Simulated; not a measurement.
**CuF2 under changes of volume**

One of the cells (27.714 Å³/atom); the others are scaled copies at fixed shape and fractional positions:

```
Cu F
1.0
    -1.86640    1.86640    5.96693
     1.86640   -1.86640    5.96693
     1.86640    1.86640   -5.96693
Cu F
1 2
Direct
  0.00000 0.00000 0.00000
  0.00000 0.50000 0.50000
  0.50000 0.00000 0.50000
```

The cell comes from a database or a generator and needn't be the stable form of this composition.

| Quantity | Value |
| --- | --- |
| Program | unnamed code |
| Functional | r2SCAN |
| Potentials or basis | built-in PAW |
| Cutoff | 500 eV (not typed: the program's choice for these potentials) |
| k mesh | 10 × 10 × 10 |
| Occupations | fermi-dirac, width 0.05 eV |
| Spin | no spin polarisation |

```tsv
volume (Å³/atom)	energy over the lowest point (meV/atom)	pressure (GPa)
26.051	?	?
26.605	0.68	0.7
27.160	0.00	-0.3
27.714	2.60	-1.2
28.268	8.11	-2.0
28.823	16.22	-2.7
29.377	26.64	-3.3
```

Q: What does the run at 26.051 Å³/atom give?

A: Energy over the lowest point 5.04 meV/atom; pressure 1.8 GPa.

Worked out: A Birch-Murnaghan fit of order 3 (a polynomial in V^(-2/3)) to the other rows has its minimum at 26.99 Å³/atom with B0 = V·E''(V) = 48 GPa and B' = 4.6 at fixed shape and positions, which overstates the stiffness. It gives 5.03 meV/atom at 26.051 Å³/atom, against the run's 5.04, and -dE/dV = 1.8 GPa, against 1.8.

Energies are extrapolated to zero smearing.

Caveats: an odd number of electrons without spin polarisation forces a metal; a magnetic or distorted state may lie lower; the run has no spin polarisation; the PAW data sets come from PBE, with cores solved anew for the run's functional, which leaves a small shift of forces and pressure.

Cost: 7 timed runs behind this (r2SCAN single point; inputs of 3 atoms) took 14 to 26 s of wall time each (median 15 s), on 2 threads of Arm Neoverse V1. Launch command: `dft run input.yaml --threads 2 --pin off --max-ram 5632MiB --backend cpu --events-out ev --progress --plain --runs-dir out`. The hosts were shared, so the times are rough. The program was a development build.
